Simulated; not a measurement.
CoO under changes of volume

One of the cells (11.575 Å³/atom); the others are scaled copies at fixed shape and fractional positions:

```
CELL_PARAMETERS angstrom
3.19765 0.00000 0.00000
-1.59882 2.76924 0.00000
0.00000 0.00000 5.22871
ATOMIC_POSITIONS crystal
Co 0.33333 0.66667 0.50336
Co 0.00000 0.00000 0.00347
O 0.33333 0.66667 0.87156
O 0.00000 0.00000 0.37161
```

Measurements of this composition are mostly on another form, of space group No. 225.

```yaml
Program: an electronic-structure code
Functional: r2SCAN
Potentials_or_basis: all-electron LAPW, scalar-relativistic
Cutoff: 414 eV (chosen from the basis error)
Basis_error_allowed: 0.002 eV/atom
k_mesh: 10 × 10 × 5
Occupations: fermi-dirac, width 0.05 eV
Spin: collinear spin, ferromagnetic start
Starting_moments: "[2.0, 2.0, 0.0, 0.0] μB"
```

```tsv
volume (Å³/atom)	energy over the lowest point (meV/atom)	pressure (GPa)	gap on the mesh (eV)
10.881	24.64	11.2	0.83
11.112	11.28	7.4	0.81
11.344	3.23	3.9	0.80
11.575	0.00	0.7	0.78
11.807	?	?	?
12.038	6.17	-4.8	0.75
12.270	14.74	-7.1	0.74
```

Task: What does the run at 11.807 Å³/atom give?

Result: Energy over the lowest point 1.11 meV/atom; pressure -2.2 GPa; gap on the mesh 0.77 eV.

Worked out: A Birch-Murnaghan fit of order 3 (a polynomial in V^(-2/3)) to the other rows has its minimum at 11.63 Å³/atom with B0 = V·E''(V) = 147 GPa and B' = 4.2 at fixed shape and positions, which overstates the stiffness. It gives 1.14 meV/atom at 11.807 Å³/atom, against the run's 1.11, and -dE/dV = -2.2 GPa, against -2.2. A straight line through the other rows of the gap, of slope -0.755 eV per unit of ln V, gives 0.77 eV, against the run's 0.77.

Energies are extrapolated to zero smearing.

Caveats: an odd mesh through Γ misses points on the zone boundary, where band edges often lie; the starting moments weren't kept.

Time and hardware: 7 timed runs behind this (r2SCAN single point; inputs of 4 atoms) took 99 s to 2.1 min of wall time each (median 1.9 min), on 4 threads of Intel Xeon at 2.7 GHz. Launch command: `dft run input.yaml --threads 4 --pin off --max-ram 12288MiB --backend cpu --events-out ev --progress --plain --runs-dir out`. The hosts were shared, and the program was a development build.
